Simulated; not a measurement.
LuAu: one input, then a changed one

The geometry is COD entry 1510226, unchecked; take it as a test cell. The listed cell was then made from it by scaling, straining or moving an atom.

First run: DFT, LDA, PAW with the program's default frozen-core files, scalar-relativistic.

Command: `dft run input.yaml --threads 1 --pin off --max-ram 2048MiB --backend cpu --events-out ev --progress --plain --runs-dir out` The run took about 15 s on 1 thread of a shared machine.

```yaml
crystal:
  lattice:
    - [3.460189505, 0.0, 0.0]
    - [0.0, 3.460189505, 0.0]
    - [0.0, 0.0, 3.460189505]
  atoms:
    - { symbol: Lu, position: [0.5, 0.5, 0.5] }
    - { symbol: Au, position: [0.0, 0.0, 0.0] }
kpoints:
  mp_grid: { grid: [9, 9, 9] }
scf:
  occupations: { method: fermi_dirac, width: 0.05 }
hamiltonian:
  xc: lda
  pseudopotentials: { kind: paw }
output:
  forces: true
  stress: true
  efg: { contact_densities: true }
relax:
  f_tol: 0.005
  max_steps: 80
  cell: {}
```

Result: converged; relaxed volume 20.349 Å³/atom; 38 SCF iterations in all.

No spin–orbit coupling, which matters for the heavy atoms here.

The input is then changed:

```diff
@@ -22,3 +22,5 @@
   max_steps: 80
   cell: {}
+basis:
+  ecutrho_ratio: 6
```

(1) What does the second run give?

## Answers

(1) It converged; relaxed volume 20.349 Å³/atom; 38 SCF iterations in all.
